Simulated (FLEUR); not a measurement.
# TiSi (Amm2) in FLEUR: notebook

The runs below take TiSi through single point, with PBE.

Program: FLEUR MaX-R8.1 (later development tree). These are calculated values, not measurements. Logs are shortened: lines on timing, memory, paths and dates and some standing lists are left out, and cuts for length are marked.

## 1. The structure

Symmetry: Amm2, No. 38, orthorhombic system. Conventional cell: a = 3.799 Å, b = 3.613 Å, c = 4.279 Å, α = 90.00°, β = 90.00°, γ = 90.00°. Ti (site symmetry mm2) is surrounded by 8 Si at 2.62 to 2.90 Å and 4 Ti at 2.80 Å. Si (site symmetry mm2) is surrounded by 8 Ti at 2.62 to 2.90 Å and 4 Si at 2.80 Å.

The cell comes from a database or a generator and needn't be the stable form of this composition.

## 2. Single point, PBE

Input file inp.xml:

```xml
<?xml version="1.0" encoding="UTF-8" standalone="no"?>
<fleurInput fleurInputVersion="0.39">
   <comment>
      TiSi                                                                                                
   </comment>
   <calculationSetup>
      <cutoffs Kmax="3.5" Gmax="17.5" GmaxXC="17.5" numbands="0"/>
      <scfLoop itmax="60" minDistance="0.00001" maxIterBroyd="15" imix="Anderson" alpha="0.05" precondParam="0.0" spinf="2.0" sdNocoIR="T"/>
      <coreElectrons ctail="T" frcor="F" kcrel="0" coretail_lmax="0"/>
      <xcFunctional name="pbe" relativisticCorrections="F"/>
      <magnetism jspins="1"/>
      <soc l_soc="F" theta="0.0" phi="0.0" spav="F"/>
      <expertModes spex="0" secvar="F"/>
      <geometryOptimization l_f="F" forcealpha="1.0" forcemix="BFGS" epsdisp="0.00001" epsforce="0.00001"/>
      <ldaU l_linMix="F" mixParam="0.05" spinf="1.0"/>
   </calculationSetup>
   <cell>
      <bzIntegration valenceElectrons="24.0" mode="hist" fermiSmearingEnergy="0.00183747">
         <kPointListSelection listName="default-1"/>
         <!-- k-points included here -->
         <xi:include xmlns:xi="http://www.w3.org/2001/XInclude" href="kpts.xml"> </xi:include>
      </bzIntegration>
      <!-- symmetry operations included here -->
      <xi:include xmlns:xi="http://www.w3.org/2001/XInclude" href="sym.xml"> </xi:include>
      <bulkLattice scale="1.0">
         <bravaisMatrix>
            <row-1>    7.1789731713230447     0.0000000000000000     0.0000000000000000</row-1>
            <row-2>    0.0000000000000000     3.4141625201364461     4.0430331387853320</row-2>
            <row-3>    0.0000000000000000    -3.4141625201364461     4.0430331387853320</row-3>
         </bravaisMatrix>
      </bulkLattice>
   </cell>
   <atomSpecies>
      <species name="Titanium (Ti)" element="Ti" atomicNumber="22">
         <mtSphere radius="2.41" gridPoints="807" logIncrement="0.015"/>
         <atomicCutoffs lmax="9" lnonsphr="7"/>
         <electronConfig flipSpins="F">
            <coreConfig>(1s1/2) (2s1/2) (2p1/2) (2p3/2)</coreConfig>
            <valenceConfig>(3s1/2) (3p1/2) (3p3/2) (4s1/2) (3d3/2) (3d5/2)</valenceConfig>
            <stateOccupation state="(3d3/2)" spinUp="0.400000" spinDown="0.400000"/>
            <stateOccupation state="(3d5/2)" spinUp="0.600000" spinDown="0.600000"/>
         </electronConfig>
         <energyParameters s="4" p="4" d="3" f="4"/>
         <lo type="SCLO" l="0" n="3" eDeriv="0"/>
         <lo type="SCLO" l="1" n="3" eDeriv="0"/>
         <lo type="SCLO" l="1" n="3" eDeriv="1"/>
         <lo type="SCLO" l="2" n="3" eDeriv="2"/>
         <lo type="SCLO" l="3" n="4" eDeriv="2"/>
      </species>
      <species name="Silicon (Si)" element="Si" atomicNumber="14">
         <mtSphere radius="2.13" gridPoints="711" logIncrement="0.016"/>
         <atomicCutoffs lmax="8" lnonsphr="6"/>
         <electronConfig flipSpins="F">
            <coreConfig>(1s1/2)</coreConfig>
            <valenceConfig>(2s1/2) (2p1/2) (2p3/2) (3s1/2) (3p1/2) (3p3/2)</valenceConfig>
            <stateOccupation state="(3p1/2)" spinUp="0.333333" spinDown="0.333333"/>
            <stateOccupation state="(3p3/2)" spinUp="0.666667" spinDown="0.666667"/>
         </electronConfig>
         <energyParameters s="3" p="3" d="3" f="4"/>
         <lo type="SCLO" l="0" n="2" eDeriv="0"/>
         <lo type="SCLO" l="1" n="2" eDeriv="0"/>
         <lo type="SCLO" l="2" n="3" eDeriv="2"/>
         <lo type="SCLO" l="3" n="4" eDeriv="2"/>
      </species>
   </atomSpecies>
   <atomGroups>
      <atomGroup species="Titanium (Ti)">
         <relPos label="                   1">.0000000000 .0448360000 .0448360000</relPos>
         <force calculate="T" relaxXYZ="TTT"/>
      </atomGroup>
      <atomGroup species="Silicon (Si)">
         <relPos label="                   2">1.000/2.000 -.4433360000 -.4433360000</relPos>
         <force calculate="T" relaxXYZ="TTT"/>
      </atomGroup>
   </atomGroups>
   <output dos="F" band="F" slice="F">
      <checks vchk="F" cdinf="F"/>
      <bandDOS minEnergy="-.5*Htr" maxEnergy="0.5*Htr" sigma="0.015" storeEVData="T"/>
      <vacuumDOS vacdos="F" integ="F" star="F" nstars="0" locx1="0.0" locy1="0.0" locx2="0.0" locy2="0.0" nstm="0" tworkf="0.0"/>
      <unfoldingBand unfoldBand="F" supercellX="1" supercellY="1" supercellZ="1"/>
      <plotting iplot="0" polar="F">
         <plot TwoD="T" vec1="  1.0  0.0  0.0" vec2="  0.0  1.0  0.0" vec3="  0.0  0.0  1.0" zero="  0.0  0.0  0.0" file="plot"/>
      </plotting>
      <chargeDensitySlicing numkpt="0" minEigenval="0.0" maxEigenval="0.0" nnne="0" pallst="F"/>
      <specialOutput eonly="F"/>
      <moessbauerParams electricFieldGradient="T" isomerShift="T" coreHyperfine="T" valenceHyperfine="T"/>
      <magneticCircularDichroism mcd="F" energyLo="-10.0" energyUp="0.0"/>
   </output>
  <!-- We include the file relax.xml here to enable relaxations (see documentation) -->
  <xi:include xmlns:xi="http://www.w3.org/2001/XInclude" href="relax.xml"> <xi:fallback/> </xi:include>
</fleurInput>
```

Input file crystal.txt:

```
TiSi
&input cartesian=F /
3.7989490000  0.0000000000  0.0000000000
0.0000000000  1.8066970000  2.1394810000
0.0000000000  -1.8066970000  2.1394810000
1.8897261246
1.0 1.0 1.0

2
22 0.0000000000  0.0448360000  0.0448360000
14 0.5000000000  0.5566640000  0.5566640000

&kpt div1=7 div2=10 div3=10 gamma=T /
```

Potentials or basis: all-electron, FLAPW.

Run with:

```bash
$ inpgen -f crystal.txt -profile veryFastHighL
$ # inp.xml edited to the form shown
$ fleur_MPI
```

The log of the run:

```text
Welcome to FLEUR        (www.flapw.de)
      MaX-Release 8.1          (www.max-centre.eu)

 ========== k-point set info ==========
 Selected k-point list: default-1
 k-point list type: mesh
 7 x 10 x 10
 Number of k points: 124

 ------------Calculation Setup---------------------------
 Number of MPI-tasks      :            1
 Number of PE/node        :            1
 Number of OMP-threads    :            1
 Most efficient MPI parallelization for:
           1           2           4          31          62         124
 Additional eigenvalue parallelization possible
 Number of basis functions:          222
 Approximate size of matrices (H+S) per k-point:         0.001 GB
 --------------------------------------------------------
 Iteration:     1   Distance:       7.53243271 me/bohr^3
 Iteration:     2   Distance:       7.01243932 me/bohr^3
 Iteration:     3   Distance:       3.30635579 me/bohr^3
 Iteration:     4   Distance:       1.72594707 me/bohr^3
 Iteration:     5   Distance:       1.18222959 me/bohr^3
 Iteration:     6   Distance:       0.32338677 me/bohr^3
 Iteration:     7   Distance:       0.31983065 me/bohr^3
 Iteration:     8   Distance:       0.04867771 me/bohr^3
 Iteration:     9   Distance:       0.03085454 me/bohr^3
 Iteration:    10   Distance:       0.00448089 me/bohr^3
 Iteration:    11   Distance:       0.00316601 me/bohr^3
 Iteration:    12   Distance:       0.00030742 me/bohr^3
 Iteration:    13   Distance:       0.00012579 me/bohr^3
 Iteration:    14   Distance:       0.00009458 me/bohr^3
 Iteration:    15   Distance:       0.00002618 me/bohr^3
 Iteration:    16   Distance:       0.00002137 me/bohr^3
 Iteration:    17   Distance:       0.00000861 me/bohr^3

 ********************************************************************
 Run finished successfully
 Stop message:
   all done
 ********************************************************************
```

It took 43 s on 1 thread of Arm Neoverse V2, shared host; peak memory 0.09 GiB.

What came out:

```yaml
Free_energy: -31126.9042 eV
Band_gap_on_the_k_mesh: none (metal or under the smearing width)
Valence_electrons_inside_the_program's_atomic_spheres: Ti 10.52; Si 10.07 (radii Ti 2.41, Si 2.13 bohr)
```

Core levels (eV from the Fermi level):
```csv
atom,levels
1 Ti,"1s1/2 -4862.0, 2s1/2 -530.9, 2p1/2 -442.0, 2p3/2 -436.3"
2 Si,1s1/2 -1780.2
```

## 3. Single point, PBE

inp.xml: that of step 2 with these lines changed.

```diff
@@ -6,3 +6,3 @@
    <calculationSetup>
-      <cutoffs Kmax="3.5" Gmax="17.5" GmaxXC="17.5" numbands="0"/>
+      <cutoffs Kmax="4.0" Gmax="20.0" GmaxXC="20.0" numbands="0"/>
       <scfLoop itmax="60" minDistance="0.00001" maxIterBroyd="15" imix="Anderson" alpha="0.05" precondParam="0.0" spinf="2.0" sdNocoIR="T"/>
@@ -35,3 +35,3 @@
          <mtSphere radius="2.41" gridPoints="807" logIncrement="0.015"/>
-         <atomicCutoffs lmax="9" lnonsphr="7"/>
+         <atomicCutoffs lmax="7" lnonsphr="5"/>
          <electronConfig flipSpins="F">
@@ -51,3 +51,3 @@
          <mtSphere radius="2.13" gridPoints="711" logIncrement="0.016"/>
-         <atomicCutoffs lmax="8" lnonsphr="6"/>
+         <atomicCutoffs lmax="6" lnonsphr="4"/>
          <electronConfig flipSpins="F">
```

crystal.txt is that of step 2.

Potentials or basis: all-electron, FLAPW.

Run with:

```bash
$ inpgen -f crystal.txt -profile fast
$ # inp.xml edited to the form shown
$ fleur_MPI
```

The log of the run:

```text
Welcome to FLEUR        (www.flapw.de)
      MaX-Release 8.1          (www.max-centre.eu)

 ========== k-point set info ==========
 Selected k-point list: default-1
 k-point list type: mesh
 7 x 10 x 10
 Number of k points: 124

 ------------Calculation Setup---------------------------
 Number of MPI-tasks      :            1
 Number of PE/node        :            1
 Number of OMP-threads    :            1
 Most efficient MPI parallelization for:
           1           2           4          31          62         124
 Additional eigenvalue parallelization possible
 Number of basis functions:          297
 Approximate size of matrices (H+S) per k-point:         0.003 GB
 --------------------------------------------------------
 Iteration:     1   Distance:       7.52761842 me/bohr^3
 Iteration:     2   Distance:       7.00752606 me/bohr^3
 Iteration:     3   Distance:       3.28326919 me/bohr^3
 Iteration:     4   Distance:       1.72603406 me/bohr^3
 Iteration:     5   Distance:       1.20157352 me/bohr^3
 Iteration:     6   Distance:       0.32244274 me/bohr^3
 Iteration:     7   Distance:       0.33116124 me/bohr^3
 Iteration:     8   Distance:       0.04790708 me/bohr^3
 Iteration:     9   Distance:       0.02913753 me/bohr^3
 Iteration:    10   Distance:       0.00517801 me/bohr^3
 Iteration:    11   Distance:       0.00368505 me/bohr^3
 Iteration:    12   Distance:       0.00029381 me/bohr^3
 Iteration:    13   Distance:       0.00013682 me/bohr^3
 Iteration:    14   Distance:       0.00009763 me/bohr^3
 Iteration:    15   Distance:       0.00002471 me/bohr^3
 Iteration:    16   Distance:       0.00002029 me/bohr^3
 Iteration:    17   Distance:       0.00000832 me/bohr^3

 ********************************************************************
 Run finished successfully
 Stop message:
   all done
 ********************************************************************
```

Run time: 60 s. Hardware: 1 thread of Arm Neoverse V2, shared host; peak memory 0.09 GiB.

Results:

```yaml
Free_energy: -31126.9216 eV
Band_gap_on_the_k_mesh: none (metal or under the smearing width)
Valence_electrons_inside_the_program's_atomic_spheres: Ti 10.52; Si 10.07 (radii Ti 2.41, Si 2.13 bohr)
```

Core levels (eV from the Fermi level):
| atom | levels |
| --- | --- |
| 1 Ti | 1s1/2 -4862.0, 2s1/2 -530.9, 2p1/2 -442.0, 2p3/2 -436.2 |
| 2 Si | 1s1/2 -1780.3 |

## 4. Single point, PBE

inp.xml: that of step 3 with these lines changed.

```diff
@@ -6,3 +6,3 @@
    <calculationSetup>
-      <cutoffs Kmax="4.0" Gmax="20.0" GmaxXC="20.0" numbands="0"/>
+      <cutoffs Kmax="4.5" Gmax="22.5" GmaxXC="22.5" numbands="0"/>
       <scfLoop itmax="60" minDistance="0.00001" maxIterBroyd="15" imix="Anderson" alpha="0.05" precondParam="0.0" spinf="2.0" sdNocoIR="T"/>
@@ -35,3 +35,3 @@
          <mtSphere radius="2.41" gridPoints="807" logIncrement="0.015"/>
-         <atomicCutoffs lmax="7" lnonsphr="5"/>
+         <atomicCutoffs lmax="9" lnonsphr="7"/>
          <electronConfig flipSpins="F">
@@ -51,3 +51,3 @@
          <mtSphere radius="2.13" gridPoints="711" logIncrement="0.016"/>
-         <atomicCutoffs lmax="6" lnonsphr="4"/>
+         <atomicCutoffs lmax="8" lnonsphr="6"/>
          <electronConfig flipSpins="F">
```

crystal.txt is that of step 3.

Run with:

```bash
$ inpgen -f crystal.txt -profile moderate
$ # inp.xml edited to the form shown
$ fleur_MPI
```

It took 2.1 min on 1 thread of Arm Neoverse V2, shared host; peak memory 0.11 GiB.

Results (log left out):

```yaml
Free_energy: -31126.9309 eV
Band_gap_on_the_k_mesh: none (metal or under the smearing width)
Valence_electrons_inside_the_program's_atomic_spheres: Ti 10.52; Si 10.07 (radii Ti 2.41, Si 2.13 bohr)
```

Levels at points of the mesh, in eV from the Fermi level:
| k point | band 10 | band 11 | band 12 | band 13 | band 14 | band 15 |
| --- | --- | --- | --- | --- | --- | --- |
| (0.00, 0.00, 0.00) | -2.32 | -1.58 | -1.04 | 1.67 | 2.39 | 2.86 |
| (0.00, 0.00, 0.50) | -6.23 | -2.77 | -0.83 | 1.76 | 2.34 | 4.24 |
| (0.00, 0.50, 0.50) | -3.78 | -1.33 | -1.23 | -0.80 | -0.21 | 2.97 |

Core levels (eV from the Fermi level):
```csv
atom,levels
1 Ti,"1s1/2 -4862.0, 2s1/2 -530.9, 2p1/2 -442.0, 2p3/2 -436.2"
2 Si,1s1/2 -1780.3
```

## 5. Single point, PBE

inp.xml: that of step 4 with these lines changed.

```diff
@@ -6,3 +6,3 @@
    <calculationSetup>
-      <cutoffs Kmax="4.5" Gmax="22.5" GmaxXC="22.5" numbands="0"/>
+      <cutoffs Kmax="5.0" Gmax="25.0" GmaxXC="25.0" numbands="0"/>
       <scfLoop itmax="60" minDistance="0.00001" maxIterBroyd="15" imix="Anderson" alpha="0.05" precondParam="0.0" spinf="2.0" sdNocoIR="T"/>
@@ -35,3 +35,3 @@
          <mtSphere radius="2.41" gridPoints="807" logIncrement="0.015"/>
-         <atomicCutoffs lmax="9" lnonsphr="7"/>
+         <atomicCutoffs lmax="12" lnonsphr="8"/>
          <electronConfig flipSpins="F">
@@ -51,3 +51,3 @@
          <mtSphere radius="2.13" gridPoints="711" logIncrement="0.016"/>
-         <atomicCutoffs lmax="8" lnonsphr="6"/>
+         <atomicCutoffs lmax="11" lnonsphr="8"/>
          <electronConfig flipSpins="F">
```

crystal.txt is that of step 4.

Potentials or basis: all-electron, FLAPW.

Run with:

```bash
$ inpgen -f crystal.txt -profile precise
$ # inp.xml edited to the form shown
$ fleur_MPI
```

The log of the run:

```text
Welcome to FLEUR        (www.flapw.de)
      MaX-Release 8.1          (www.max-centre.eu)

 ========== k-point set info ==========
 Selected k-point list: default-1
 k-point list type: mesh
 7 x 10 x 10
 Number of k points: 124

 ------------Calculation Setup---------------------------
 Number of MPI-tasks      :            1
 Number of PE/node        :            1
 Number of OMP-threads    :            1
 Most efficient MPI parallelization for:
           1           2           4          31          62         124
 Additional eigenvalue parallelization possible
 Number of basis functions:          500
 Approximate size of matrices (H+S) per k-point:         0.007 GB
 --------------------------------------------------------
 Iteration:     1   Distance:       7.53476917 me/bohr^3
 Iteration:     2   Distance:       7.01408724 me/bohr^3
 Iteration:     3   Distance:       3.28053399 me/bohr^3
 Iteration:     4   Distance:       1.73015487 me/bohr^3
 Iteration:     5   Distance:       1.21282083 me/bohr^3
 Iteration:     6   Distance:       0.32180909 me/bohr^3
 Iteration:     7   Distance:       0.33636333 me/bohr^3
 Iteration:     8   Distance:       0.04756767 me/bohr^3
 Iteration:     9   Distance:       0.02891305 me/bohr^3
 Iteration:    10   Distance:       0.00580253 me/bohr^3
 Iteration:    11   Distance:       0.00390747 me/bohr^3
 Iteration:    12   Distance:       0.00030753 me/bohr^3
 Iteration:    13   Distance:       0.00013857 me/bohr^3
 Iteration:    14   Distance:       0.00010104 me/bohr^3
 Iteration:    15   Distance:       0.00002360 me/bohr^3
 Iteration:    16   Distance:       0.00001951 me/bohr^3
 Iteration:    17   Distance:       0.00000845 me/bohr^3

 ********************************************************************
 Run finished successfully
 Stop message:
   all done
 ********************************************************************
```

out.xml (last iteration):

```text
<iteration numberForCurrentRun="   17" overallNumber="   17">
         <energyParameters units="Htr">
            <atomicEP atomType="1" spin="1" branch="4s" branchLowest="-1.63" branchHighest="2.27" value="0.2809830641"/>
            <atomicEP atomType="1" spin="1" branch="4p" branchLowest="-0.73" branchHighest="2.76" value="0.3907500777"/>
            <atomicEP atomType="1" spin="1" branch="3d" branchLowest="-9.99" branchHighest="0.68" value="0.4148631599"/>
            <atomicEP atomType="1" spin="1" branch="4f" branchLowest="-9.99" branchHighest="3.16" value="0.6732644362"/>
[... 97 lines left out ...]
            </atomTypeDependentContributions>
            <tkbTimesEntropy value="0.0003159101"/>
            <freeEnergy value="-1143.8936581544"/>
            <extrapolationTo0K value="-1143.8935001994"/>
         </totalEnergy>
         <densityConvergence units="me/bohr^3">
            <chargeDensity spin="1" distance="0.0000084503"/>
         </densityConvergence>
      </iteration>
```

It took 4.6 min on 1 thread of Arm Neoverse V2, shared host; peak memory 0.15 GiB.

Results:

* Free energy: -31126.9322 eV
* Band gap on the k mesh: none (metal or under the smearing width)
* Valence electrons inside the program's atomic spheres: Ti 10.52; Si 10.07 (radii Ti 2.41, Si 2.13 bohr)

Core levels (eV from the Fermi level):
```
atom                                                   levels
1 Ti  1s1/2 -4862.0, 2s1/2 -530.9, 2p1/2 -442.0, 2p3/2 -436.2
2 Si                                            1s1/2 -1780.3
```

(Continued in part 2 of 2.)
